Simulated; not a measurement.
# Co3Mo, a database entry at a rescaled volume

```yaml
crystal:
  lattice:
    - [5.16952, 0.00000, 0.00000]
    - [-2.58476, 4.47694, 0.00000]
    - [0.00000, 0.00000, 4.14863]
  atoms:
    - { symbol: Mo, position: [0.33330, 0.66670, 0.25000] }
    - { symbol: Mo, position: [0.66660, 0.33330, 0.75000] }
    - { symbol: Co, position: [0.83730, 0.67460, 0.25000] }
    - { symbol: Co, position: [0.16270, 0.83730, 0.75000] }
    - { symbol: Co, position: [0.32540, 0.16270, 0.25000] }
    - { symbol: Co, position: [0.16270, 0.32540, 0.75000] }
    - { symbol: Co, position: [0.83730, 0.16270, 0.25000] }
    - { symbol: Co, position: [0.67460, 0.83730, 0.75000] }
```

Level: PBE, no spin polarisation; 420 eV; 8×8×8 Γ-centred mesh; fermi-dirac occupations (width 0.1 eV); the program, fixed geometry.

(1) Is there a gap?

(2) Describe some of the short contacts.

(3) Give the Bader charges.

(4) Which atom feels the largest force, and which way?

(5) What does the stress say?

Origin: a database entry at a rescaled volume. Caveats: no spin polarisation, so a magnetic state may lie lower; atoms or cell far from equilibrium.

## Answers

(1) It is a metal, with about 8.8 states/eV a cell as the mean within 0.25 eV of the Fermi level, mostly Co d (91 %).

(2) Co–Co at 2.52 Å: least valence density 0.33 e/Å³ and ELF 0.31 there. Mo–Co at 2.58 Å: least valence density 0.39 e/Å³ and ELF 0.32 there. Both are smooth PAW fields, read partly inside the augmentation spheres.

(3) Bader charges in e: Co -0.22, Mo +0.65. In the mean Mo gives up most and Co takes most, against the order of Pauling's electronegativities.

(4) The largest is on Co3 (and as large on other atoms): 0.08 eV/Å, components (0.00, 0.08, 0.00). It makes 30° with the line to a nearest neighbour, Co5 at 2.52 Å, pointing towards it.

(5) The pressure is -10.3 GPa (compression positive), so with the atoms held at these fractions the cell would first shrink. The principal stresses -11.1, -10.0, -10.0 GPa differ, so its shape would change too.

Cost: the run behind this (8 atoms in its input) took 70 s of wall time on one thread (processor not recorded). The program was a development build.
